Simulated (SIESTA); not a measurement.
Write the native input for SIESTA 5.4.2 that does the following.

| Property | Result |
| --- | --- |
| Task | single point |
| Functional | PBE |
| Potentials or basis | PseudoDojo 0.4 standard (PBE files) |
| Basis | DZP (energy shift 0.003 Ry; two zetas on semicore shells) |
| Grid cutoff | 800 Ry |
| Energy shift | 0.003 Ry |
| k mesh | 9 × 9 × 8 |
| Occupations | fermi-dirac, width 0.05 eV |
| Spin | no spin polarisation |

Crystal: TiRh.

```
CELL_PARAMETERS angstrom
2.98800 0.00000 0.00000
0.00000 2.98800 0.00000
0.00000 0.00000 3.35000
ATOMIC_POSITIONS crystal
Rh 0.99333 0.00013 0.00863
Ti 0.48819 0.50090 0.50897
```

The cell isn't the ideal one: atoms moved at random, drawn with an rms of 0.05 Å.

One way to write it, as run:

TiRh.fdf

```
SystemName                      TiRh
SystemLabel                     TiRh
NumberOfSpecies                 2
NumberOfAtoms                   2
%block ChemicalSpeciesLabel
  1  45 Rh
  2  22 Ti
%endblock ChemicalSpeciesLabel

LatticeConstant                 1.0 Ang
%block LatticeVectors
     2.9880000000     0.0000000000     0.0000000000
     0.0000000000     2.9880000000     0.0000000000
     0.0000000000     0.0000000000     3.3500000000
%endblock LatticeVectors
AtomicCoordinatesFormat         Fractional
%block AtomicCoordinatesAndAtomicSpecies
    -0.0066730000     0.0001280000     0.0086280000  1  Rh
     0.4881910000     0.5009000000     0.5089750000  2  Ti
%endblock AtomicCoordinatesAndAtomicSpecies

%block kgrid.MonkhorstPack
    9   0   0  0.0
    0   9   0  0.0
    0   0   8  0.0
%endblock kgrid.MonkhorstPack
XC.Functional                   GGA
XC.Authors                      PBE
PAO.BasisSize                   DZP
PAO.EnergyShift                 0.003 Ry
Mesh.Cutoff                     800 Ry
OccupationFunction              FD
ElectronicTemperature           0.05 eV
MaxSCFIterations                120
SCF.MustConverge                false
SCF.Mixer.Method                Pulay
SCF.Mixer.Weight                0.25
SCF.Mixer.History               8
SCF.DM.Tolerance                5.0e-05
SCF.H.Tolerance                 1.0e-03 eV
WriteForces                     true
Charge.Mulliken                 end
%block PAO.Basis
  Rh 5
  n=4 0 2
    2.902 0.000
  n=5 0 2
    8.446 0.000
  n=4 1 2
    3.313 0.000
  n=5 1 1
    8.446
  n=4 2 2
    5.624 0.000
  Ti 5
  n=3 0 2
    3.144 0.000
  n=4 0 2
    8.756 0.000
  n=3 1 2
    3.568 0.000
  n=4 1 1
    8.756
  n=3 2 2
    6.267 0.000
%endblock PAO.Basis
```

Potentials or basis: PseudoDojo 0.4 standard (PBE files), DZP (energy shift 0.003 Ry; two zetas on semicore shells).

Run with:

```console
$ siesta TiRh.fdf > TiRh.out 2>&1
```

Results of the run:

| Item | Value |
| --- | --- |
| Pressure | 1.4 GPa |
| Largest force | 0.075 eV/Å |
| Band gap on the k mesh | none (metal or under the smearing width) |

Caveat: the basis of atomic orbitals isn't converged, which shifts pressures, moduli and gaps.

It took 99 s on 1 thread of Arm Neoverse V1, on a shared host, peak memory 0.35 GiB.
